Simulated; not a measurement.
Ti3In:

```
In Ti
1.0
     4.15623    0.00000    0.00000
     0.00000    4.15623    0.00000
     0.00000    0.00000    4.15623
In Ti
1 3
Direct
  0.00000 0.00000 0.00000
  0.50000 0.50000 0.00000
  0.50000 0.00000 0.50000
  0.00000 0.50000 0.50000
```

The cell comes from a database or a generator and needn't be the stable form of this composition.

Base run:

| Property | Result |
| --- | --- |
| Program | unnamed code |
| Functional | PBEsol |
| Potentials or basis | all-electron LAPW, scalar-relativistic |
| Cutoff | 220 eV |
| Density cutoff | 882 eV |
| Basis error allowed | 0.001 eV/atom |
| k mesh | 7 × 7 × 7 |
| Occupations | fermi-dirac, width 0.05 eV |
| Spin | no spin polarisation |

Its results: pressure -3.7 GPa.

Problem. The run is repeated on the same cell with these changes: functional from PBEsol to LDA; basis error allowed from 0.001 eV/atom to 0.002 eV/atom. What comes out?

Solution. Pressure -7.7 GPa.

Not every run made on this cell is shown here.

Wall times with 4 atoms in the input: LDA band structure, 9.6 s on 2 threads of Arm Neoverse V2; PBEsol single point, 14 s on 2 threads of Arm Neoverse N1. This isn't a like-for-like benchmark. The hosts were shared, and the program was a development build.
